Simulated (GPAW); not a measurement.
# TaC (Fm-3m) in GPAW: further runs, part 2 of 2

GPAW 26.7.0.

## Step 3: Equation of state, revPBE+D4

run.py reads:

```python
import spglib
from ase import Atoms
from ase.calculators.mixing import SumCalculator
from ase.eos import EquationOfState
from ase.io import Trajectory, read
from ase.units import GPa
from dftd4.ase import DFTD4
from gpaw import GPAW, PW

atoms = read('TaC.cif')
cell, positions, numbers = spglib.find_primitive(
    (atoms.cell[:], atoms.get_scaled_positions(), atoms.numbers), symprec=1e-4)
atoms = Atoms(numbers, cell=cell, scaled_positions=positions, pbc=True)

traj = Trajectory('eos.traj', 'w')
volumes, energies = [], []
for x in [0.94, 0.96, 0.98, 1.0, 1.02, 1.04, 1.06]:
    a = atoms.copy()
    a.set_cell(atoms.cell * x**(1 / 3), scale_atoms=True)
    calc = GPAW(mode=PW(800),
                xc='revPBE',
                kpts={'size': (8, 8, 8), 'gamma': True},
                occupations={'name': 'fermi-dirac', 'width': 0.05},
                nbands=19,
                convergence={'density': 1e-05, 'energy': 1e-05},
                maxiter=150,
                txt=f'eos-{x:.2f}.txt')
    a.calc = SumCalculator([calc, DFTD4(method='revpbe')])
    energies.append(a.get_potential_energy())
    volumes.append(a.get_volume())
    p = -a.get_stress()[:3].mean() / GPa
    calc.write(f'eos-{x:.2f}.gpw')
    traj.write(a)
    print(f'{x:.2f} {volumes[-1]:10.4f} A^3 {energies[-1]:14.6f} eV {p:9.3f} GPa', flush=True)

v0, e0, B = EquationOfState(volumes, energies, eos='birchmurnaghan').fit()
print(f'V0 = {v0:.4f} A^3, E0 = {e0:.6f} eV, B0 = {B / GPa:.2f} GPa')
```

TaC.cif reads:

```cif
data_TaC
_cell_length_a 4.44600000
_cell_length_b 4.44600000
_cell_length_c 4.44600000
_cell_angle_alpha 90.00000000
_cell_angle_beta 90.00000000
_cell_angle_gamma 90.00000000
_space_group_name_H-M_alt 'Fm-3m'
_space_group_name_Hall '-F 4 2 3'
_space_group_IT_number 225
loop_
_space_group_symop_operation_xyz
'x,y,z'
'-x,-y,-z'
'-y,x,z'
'y,-x,-z'
'-x,-y,z'
'x,y,-z'
'y,-x,z'
'-y,x,-z'
'x,-y,-z'
'-x,y,z'
'-y,-x,-z'
'y,x,z'
'-x,y,-z'
'x,-y,z'
'y,x,-z'
'-y,-x,z'
'z,x,y'
'-z,-x,-y'
'z,-y,x'
'-z,y,-x'
'z,-x,-y'
'-z,x,y'
'z,y,-x'
'-z,-y,x'
'-z,x,-y'
'z,-x,y'
'-z,-y,-x'
'z,y,x'
'-z,-x,y'
'z,x,-y'
'-z,y,x'
'z,-y,-x'
'y,z,x'
'-y,-z,-x'
'x,z,-y'
'-x,-z,y'
'-y,z,-x'
'y,-z,x'
'-x,z,y'
'x,-z,-y'
'-y,-z,x'
'y,z,-x'
'-x,-z,-y'
'x,z,y'
'y,-z,-x'
'-y,z,x'
'x,-z,y'
'-x,z,-y'
'x,y+1/2,z+1/2'
'-x,-y+1/2,-z+1/2'
'-y,x+1/2,z+1/2'
'y,-x+1/2,-z+1/2'
[... 63 lines left out ...]
'-z+1/2,y,-x+1/2'
'z+1/2,-x,-y+1/2'
'-z+1/2,x,y+1/2'
'z+1/2,y,-x+1/2'
'-z+1/2,-y,x+1/2'
'-z+1/2,x,-y+1/2'
'z+1/2,-x,y+1/2'
'-z+1/2,-y,-x+1/2'
'z+1/2,y,x+1/2'
'-z+1/2,-x,y+1/2'
'z+1/2,x,-y+1/2'
'-z+1/2,y,x+1/2'
'z+1/2,-y,-x+1/2'
'y+1/2,z,x+1/2'
'-y+1/2,-z,-x+1/2'
'x+1/2,z,-y+1/2'
'-x+1/2,-z,y+1/2'
'-y+1/2,z,-x+1/2'
'y+1/2,-z,x+1/2'
'-x+1/2,z,y+1/2'
'x+1/2,-z,-y+1/2'
'-y+1/2,-z,x+1/2'
'y+1/2,z,-x+1/2'
'-x+1/2,-z,-y+1/2'
'x+1/2,z,y+1/2'
'y+1/2,-z,-x+1/2'
'-y+1/2,z,x+1/2'
'x+1/2,-z,y+1/2'
'-x+1/2,z,-y+1/2'
'x+1/2,y+1/2,z'
'-x+1/2,-y+1/2,-z'
'-y+1/2,x+1/2,z'
'y+1/2,-x+1/2,-z'
'-x+1/2,-y+1/2,z'
'x+1/2,y+1/2,-z'
'y+1/2,-x+1/2,z'
'-y+1/2,x+1/2,-z'
'x+1/2,-y+1/2,-z'
'-x+1/2,y+1/2,z'
'-y+1/2,-x+1/2,-z'
'y+1/2,x+1/2,z'
'-x+1/2,y+1/2,-z'
'x+1/2,-y+1/2,z'
'y+1/2,x+1/2,-z'
'-y+1/2,-x+1/2,z'
'z+1/2,x+1/2,y'
'-z+1/2,-x+1/2,-y'
'z+1/2,-y+1/2,x'
'-z+1/2,y+1/2,-x'
'z+1/2,-x+1/2,-y'
'-z+1/2,x+1/2,y'
'z+1/2,y+1/2,-x'
'-z+1/2,-y+1/2,x'
'-z+1/2,x+1/2,-y'
'z+1/2,-x+1/2,y'
'-z+1/2,-y+1/2,-x'
'z+1/2,y+1/2,x'
'-z+1/2,-x+1/2,y'
'z+1/2,x+1/2,-y'
'-z+1/2,y+1/2,x'
'z+1/2,-y+1/2,-x'
'y+1/2,z+1/2,x'
'-y+1/2,-z+1/2,-x'
'x+1/2,z+1/2,-y'
'-x+1/2,-z+1/2,y'
'-y+1/2,z+1/2,-x'
'y+1/2,-z+1/2,x'
'-x+1/2,z+1/2,y'
'x+1/2,-z+1/2,-y'
'-y+1/2,-z+1/2,x'
'y+1/2,z+1/2,-x'
'-x+1/2,-z+1/2,-y'
'x+1/2,z+1/2,y'
'y+1/2,-z+1/2,-x'
'-y+1/2,z+1/2,x'
'x+1/2,-z+1/2,y'
'-x+1/2,z+1/2,-y'
loop_
_atom_site_label
_atom_site_type_symbol
_atom_site_symmetry_multiplicity
_atom_site_Wyckoff_symbol
_atom_site_fract_x
_atom_site_fract_y
_atom_site_fract_z
_atom_site_occupancy
Ta1 Ta 4 a 0.0000000000 0.0000000000 0.0000000000 1
C1 C 4 b 0.5000000000 0.0000000000 0.0000000000 1
```

Potentials or basis: the program's PAW data sets (release 1.2.1) made for this functional, pw.

Command:

```bash
$ OMP_NUM_THREADS=1 python run.py
```

Hardware: 1 thread of Arm Neoverse V1, shared host.

The run converged. Its results:

| Quantity | Value |
| --- | --- |
| Equilibrium volume | 11.09 Å³/atom |
| Bulk modulus | 332 GPa |
| Pressure derivative of the bulk modulus | 4.2 |

Energy against volume, from the lowest point:
```tsv
volume (Å³/atom)	energy (meV/atom)
10.326	60.61
10.546	29.11
10.766	9.28
10.985	0.00
11.205	0.18
11.425	8.93
11.645	25.41
```

## Step 4: Elastic constants, PBE+D4, 10.99 Å³/atom

run.py reads:

```python
import json
import numpy as np
import spglib
from ase.calculators.mixing import SumCalculator
from ase.constraints import FixSymmetry
from ase.io import read, write
from ase.optimize import BFGS
from ase.stress import full_3x3_to_voigt_6_stress, voigt_6_to_full_3x3_strain, voigt_6_to_full_3x3_stress
from ase.units import GPa
from dftd4.ase import DFTD4
from gpaw import GPAW, PW

atoms = read('TaC.xyz')

calc = GPAW(mode=PW(800),
            xc='PBE',
            kpts={'size': (10, 10, 10), 'gamma': True},
            occupations={'name': 'fermi-dirac', 'width': 0.05},
            nbands=19,
            convergence={'density': 1e-06, 'eigenstates': 1e-09},
            mixer={'backend': 'pulay', 'beta': 0.02, 'nmaxold': 8, 'weight': 100.0},
            maxiter=100,
            txt='gpaw.txt')
atoms.calc = SumCalculator([calc, DFTD4(method='pbe')])
atoms.set_constraint(FixSymmetry(atoms))
BFGS(atoms, trajectory='relax.traj', logfile='-').run(fmax=0.005, steps=40)
atoms.set_constraint()
energy = atoms.get_potential_energy()
forces = atoms.get_forces()
stress = atoms.get_stress()
calc.write('gs.gpw')
write('result.traj', atoms)
print('Cell:', atoms.cell.cellpar().round(4))
print(atoms.get_scaled_positions().round(5))

gpts = tuple(int(n) for n in calc.get_number_of_grid_points())
cell = atoms.cell[:].T
dataset = spglib.get_symmetry((atoms.cell[:], atoms.get_scaled_positions(), atoms.numbers), symprec=1e-4)
rotations = [cell @ w @ np.linalg.inv(cell) for w in dataset['rotations']]
strains, clamped, relaxed = [], [], []
for v in [0, 3]:
    for e in (-0.005, 0.005):
        voigt = np.zeros(6)
        voigt[v] = e
        F = voigt_6_to_full_3x3_strain(voigt)
        a = atoms.copy()
        a.set_cell(atoms.cell[:] @ F, scale_atoms=True)
        c = GPAW(mode=PW(800),
                 xc='PBE',
                 kpts={'size': (10, 10, 10), 'gamma': True},
                 occupations={'name': 'fermi-dirac', 'width': 0.05},
                 nbands=19,
                 convergence={'density': 1e-06, 'eigenstates': 1e-09},
                 mixer={'backend': 'pulay', 'beta': 0.02, 'nmaxold': 8, 'weight': 100.0},
                 maxiter=100,
                 gpts=gpts,
                 txt=f'strain-{v}{e:+.3f}.txt')
        a.calc = SumCalculator([c, DFTD4(method='pbe')])
        s0 = s1 = a.get_stress() - stress
        BFGS(a, logfile=None).run(fmax=0.003, steps=25)
        s1 = a.get_stress() - stress
        print(v, e, 'clamped', (s0 / GPa).round(3), 'relaxed', (s1 / GPa).round(3), flush=True)
        for R in rotations:  # images under the point group
            eps = R @ (F - np.eye(3)) @ R.T
            strains.append(full_3x3_to_voigt_6_stress(eps) * [1, 1, 1, 2, 2, 2])
            for s, rows in ((s0, clamped), (s1, relaxed)):
                rows.append(full_3x3_to_voigt_6_stress(R @ voigt_6_to_full_3x3_stress(s) @ R.T))

C0, C = (np.linalg.lstsq(np.array(strains), np.array(s), rcond=None)[0].T / GPa for s in (clamped, relaxed))
print('Clamped-ion Cij (GPa):')
print(C0.round(1))
print('Relaxed-ion Cij (GPa):')
print(C.round(1))
json.dump({'clamped': C0.tolist(), 'relaxed': C.tolist()}, open('elastic.json', 'w'))
```

TaC.xyz reads:

```xyz
2
Lattice="0.0000000000 2.2230000000 2.2230000000 2.2230000000 0.0000000000 2.2230000000 2.2230000000 2.2230000000 0.0000000000" Properties=species:S:1:pos:R:3 pbc="T T T"
Ta     0.0000000000      0.0000000000      0.0000000000
C      2.2230000000      2.2230000000      2.2230000000
```

Potentials or basis: GPAW PAW data sets (gpaw-data 1.2.1), pw.

Command:

```bash
$ OMP_NUM_THREADS=1 python run.py
```

The run converged. Its results:

| Item | Value |
| --- | --- |
| Free energy | -20.8870 eV |
| Pressure after relaxing | 2.9 GPa |
| Band gap on the k mesh | none (metal or under the smearing width) |
| Elastic constants C11, C12, C44 | 845, 98, 188 GPa |
| Voigt bulk modulus | 347 GPa |
| Bulk modulus (Hill) | 347 GPa |
| Shear modulus (Hill) | 249 GPa |
| Young's modulus | 602 GPa |
| Poisson's ratio (from the elastic constants) | 0.21 |
| Dispersion energy per atom | -0.299 eV |

Caveat: the density grid can change from cell to cell, which puts small steps into energies and stress; under pressure these are stress-strain coefficients; elastic constants of metals need much finer meshes, so these are rough; pairwise dispersion overbinds metals, which lowers pressure and volume.
